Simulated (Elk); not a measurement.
# Ti L2,3-edge absorption of TiRh

```xyz
2
Lattice="3.1152 0.0000 0.0000 0.0000 3.1152 0.0000 0.0000 0.0000 3.1152" Properties=species:S:1:pos:R:3 pbc="T T T"
Ti    1.5576    1.5576    1.5576
Rh    0.0000    0.0000    0.0000
```

Atoms are numbered in the order listed.

Structure from Materials Project entry mp-11563 (possibly hypothetical), not relaxed further.

Spin polarisation is left out, and whether a magnetic state lies lower isn't shown here.

Computed with DFT, PBE, all-electron APW+lo, Dirac cores, scalar-relativistic bands with second-variational spin-orbit coupling in Elk 11.2.3 with local patches.

Numerical set-up: a Γ-centred 11×11×11 k mesh, Fermi–Dirac smearing of 0.272 eV, R·Kmax = 8 on the mean sphere radius, lmax = 10, no spin polarisation; no run of a second program bears this one out, and levels, gaps and moments can depend on Elk's basis and start; second-variational spin–orbit splittings of p shells run somewhat low.

The Ti 2p shell is put among the bands by a local orbital, and Im ε is summed over dipole transitions between independent particles: no core hole and no many-body shifts, Lorentzian width 0.27 eV, then smoothed by a Gaussian of σ = 0.45 eV. The mean is that of the xx, yy and zz components. Energies count from the threshold (the core level to the lowest empty state), 437 eV on the Kohn–Sham scale; measured edges lie higher. Transitions from the deeper spin–orbit partner start 5.7 eV higher, and overlap the range shown. Heights depend on the basis, and the smearing of the occupations adds weight just under the threshold. Peak positions grow less certain, by 1 to 2 eV, past some 12 eV over an onset, and fine ripples come from the finite k mesh.

Intensity scaled to 100 at the maximum of the mean:

| E − threshold (eV) | mean |
| --- | --- |
| -1.4 | 6 |
| -0.8 | 12 |
| -0.3 | 29 |
| 0.3 | 63 |
| 0.8 | 93 |
| 1.4 | 100 |
| 1.9 | 99 |
| 2.5 | 89 |
| 3.0 | 60 |
| 3.6 | 39 |
| 4.1 | 30 |
| 4.7 | 26 |
| 5.2 | 27 |
| 5.8 | 37 |
| 6.3 | 51 |
| 6.9 | 57 |
| 7.4 | 57 |
| 8.0 | 58 |
| 8.5 | 51 |
| 9.1 | 39 |
| 9.6 | 31 |
| 10.2 | 27 |
| 10.7 | 23 |
| 11.3 | 21 |
| 11.8 | 19 |
| 12.4 | 17 |
| 12.9 | 16 |
| 13.5 | 17 |
| 14.0 | 19 |
| 14.6 | 20 |
| 15.1 | 20 |
| 15.7 | 21 |
| 16.2 | 22 |
| 16.8 | 20 |
| 17.3 | 18 |
| 17.9 | 15 |

Question: List the distinct peaks of the mean spectrum (prominence of 5 units or more within this range), on the full energy grid.

Answer: 1.2 eV (100), 8.0 eV (58), 15.9 eV (22).

The Elk run behind this (2 atoms in its input) took 5.2 min on one thread (processor not recorded). Command: `OMP_NUM_THREADS=1 elk`.
